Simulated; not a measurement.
Write the native input for the program that does the following.

* Task: single point
* Functional: PBEsol
* Potentials or basis: built-in PAW
* Cutoff: 420 eV (not typed: the program's choice for these potentials)
* k mesh: 5 × 5 × 5
* Occupations: fermi-dirac, width 0.05 eV
* Spin: collinear spin, ferromagnetic start
* Starting moments: [0.0, 0.0, 0.0, 0.0, 0.0, 0.0, 2.25, 2.25, 0.0, 0.0] μB
* Fixed moment: 4.5 μB

FePSe3:

```
CELL_PARAMETERS angstrom
3.08310 1.78003 6.34607
-3.08310 1.78003 6.34607
0.00000 -3.56005 6.34607
ATOMIC_POSITIONS crystal
Se 0.56913 0.20140 0.95424
Se 0.95424 0.56913 0.20140
Se 0.20140 0.95424 0.56913
Se 0.43087 0.79860 0.04576
Se 0.04576 0.43087 0.79860
Se 0.79860 0.04576 0.43087
Fe 0.83549 0.83549 0.83549
Fe 0.16451 0.16451 0.16451
P 0.55702 0.55702 0.55702
P 0.44298 0.44298 0.44298
```

The cell is a database's computed one.

These files were run (other wordings do the same):

input.yaml

```yaml
crystal:
  lattice:
    - [3.08309582, 1.7800262016, 6.346073053]
    - [-3.08309582, 1.7800262016, 6.346073053]
    - [0.0, -3.5600524032, 6.346073053]
  atoms:
    - { symbol: Se, position: [0.56913, 0.2014, 0.954237] }
    - { symbol: Se, position: [0.954237, 0.56913, 0.2014] }
    - { symbol: Se, position: [0.2014, 0.954237, 0.56913] }
    - { symbol: Se, position: [0.43087, 0.7986, 0.045763] }
    - { symbol: Se, position: [0.045763, 0.43087, 0.7986] }
    - { symbol: Se, position: [0.7986, 0.045763, 0.43087] }
    - { symbol: Fe, position: [0.835492, 0.835492, 0.835492], spin: 2.25 }
    - { symbol: Fe, position: [0.164508, 0.164508, 0.164508], spin: 2.25 }
    - { symbol: P, position: [0.557024, 0.557024, 0.557024] }
    - { symbol: P, position: [0.442976, 0.442976, 0.442976] }
hamiltonian:
  xc: pbesol
  pseudopotentials: { kind: paw }
magnetization:
  spin_polarized: true
  initial_magnetization: 4.5
  spin_locking: { lock_magnetization: hard }
kpoints:
  mp_grid: { grid: [5, 5, 5] }
scf:
  occupations: { method: fermi_dirac, width: 0.05 }
  lower_state_search: "off"
output:
  forces: true
  stress: true
  eigenvalues: true
  write_density: true
  write_potential: true
  elf: true
  volumetric_format: npy
```

Potentials or basis: built-in PAW.

The run is started by

```bash
$ dft run input.yaml --threads 4 --pin off --max-ram 11264MiB --backend cpu --events-out ev --progress --plain --runs-dir out
```

Results of the run:

```
Pressure        : 0.6 GPa
Largest force   : 0.627 eV/Å
Net moment      : 4.50 μB per cell
Absolute moment : 4.65 μB per cell
Site moments    : Se +0.04; Fe +1.82; P +0.04 μB
```

Caveat: the total moment is fixed, so each spin has its own Fermi level; only a ferromagnetic start was run, and an antiferromagnetic order may lie lower in energy; the PAW data sets come from PBE, with cores solved anew for the run's functional, which leaves a small shift of forces and pressure; the thresholds are loose for stress.

It took 49 s on 4 threads of Arm Neoverse V1 (shared host), peak memory 1.2 GiB.
